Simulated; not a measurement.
C$_{3}$N: course of a relaxation

These are results of DFT PBE+D3(BJ), scalar-relativistic, plane waves, PAW, not measurements. Settings: 420 eV cutoff, 8×4×4 k-mesh, Gaussian smearing of 0.02 eV, no spin polarisation.

What was changed: 6 of 8 N sites taken by C, cell and atoms relaxed.

Command:

```bash
dft run input.yaml --threads 1 --pin off --max-ram 2560MiB --backend cpu --events-out ev --progress --plain --runs-dir out
```

Input:

```yaml
crystal:
  lattice:
    - [-1.4156691258, -2.4520108525, 0.0]
    - [-4.2470073773, 2.4520108525, 0.0]
    - [0.0, 0.0, -4.9782195863]
  atoms:
    - { symbol: C, position: [0.0, 0.6666666667, 0.5910253301] }
    - { symbol: C, position: [0.5, 0.1666666667, 0.5910253301] }
    - { symbol: C, position: [0.0, 0.6666666667, 0.9089746699] }
    - { symbol: C, position: [0.5, 0.1666666667, 0.9089746699] }
    - { symbol: C, position: [0.0, 0.3333333333, 0.0910253301] }
    - { symbol: C, position: [0.5, 0.8333333333, 0.0910253301] }
    - { symbol: "N", position: [0.0, 0.3333333333, 0.4089746699] }
    - { symbol: "N", position: [0.5, 0.8333333333, 0.4089746699] }
basis:
  ecutwfc: 420
kpoints:
  mp_grid: { grid: [8, 4, 4] }
hamiltonian:
  xc: pbe
  dispersion: d3bj
scf:
  occupations: { method: gaussian, width: 0.02 }
output:
  forces: true
  stress: true
  eigenvalues: true
relax:
  adjacent_minimum: "off"
  f_tol: 0.015
  max_steps: 60
  cell: { stress_tol: 0.15 }
```

F is the free energy. Steps run on the plane waves of an earlier cell, but the last one, and at times one on the way, on a freshly chosen basis, so a repeated geometry can differ a little in energy.

At step 14 the energy rises: a step can overshoot before the optimiser corrects it.

Steps (first and last ten):

```
step F − F(1) (eV) largest force component (eV/Å) V (Å³/atom) P (GPa)
   1         0.0000                           4.376        8.640   -57.09
   2        -2.9806                           3.417        8.028   -54.18
   3        -5.8446                           1.649        7.172   -44.70
   4        -7.7934                           0.653        6.218   -17.45
   5        -8.1870                           2.057        5.973    -4.13
   6        -8.9478                           3.271        5.688    17.87
   7       -10.1515                           3.551        5.553    37.37
   8       -10.7439                           2.574        5.916     5.99
   9       -12.0605                           1.072        6.213     7.78
  10       -12.4600                           1.311        6.462     8.40
  23       -14.8311                           0.030        8.039    -0.03
  24       -14.8310                           0.019        8.043    -0.04
  25       -14.8310                           0.005        8.043    -0.01
  26       -14.8822                           0.007        8.043     0.94
  27       -14.8836                           0.198        8.214     0.23
  28       -14.8814                           0.097        8.284     0.03
  29       -14.8819                           0.007        8.281     0.02
  30       -14.8955                           0.006        8.281     0.13
  31       -14.8937                           0.002        8.332     0.03
  32       -14.8964                           0.002        8.332     0.05
```

Relaxed structure:

```cif
data_structure
_symmetry_space_group_name_H-M 'P 1'
_symmetry_Int_Tables_number 1
_cell_length_a 2.4257
_cell_length_b 6.5359
_cell_length_c 4.2043
_cell_angle_alpha 90.245
_cell_angle_beta 90.000
_cell_angle_gamma 90.000
_cell_volume 66.65
loop_
_atom_site_label
_atom_site_type_symbol
_atom_site_fract_x
_atom_site_fract_y
_atom_site_fract_z
_atom_site_occupancy
C1 C 0.00000 0.74997 0.58394 1
C2 C 0.50000 0.24997 0.58394 1
C3 C 0.00000 0.75002 0.91755 1
C4 C 0.50000 0.25002 0.91755 1
C5 C 0.00000 0.25009 0.08223 1
C6 C 0.50000 0.75009 0.08223 1
N1 N 0.00000 0.24992 0.41628 1
N2 N 0.50000 0.74992 0.41628 1
```

The structure is monoclinic, space group Cm (No. 8). Conventional cell: a = 6.536 Å, b = 2.426 Å, c = 4.204 Å, α = 90.00°, β = 90.24°, γ = 90.00°. C (site symmetry m) has 1 C at 1.40 Å and 2 N at 1.40 Å as nearest neighbours. C (site symmetry m) has 3 C at 1.40 Å as nearest neighbours. Around C (site symmetry m) lie 2 C at 1.40 Å and 1 N at 1.40 Å. N (site symmetry m) is surrounded by 3 C at 1.40 Å.

The run converged. The run took 2.3 min on 1 thread of Intel(R) Xeon(R) 6975P-C (Granite Rapids) (shared host), peak memory 0.42 GiB.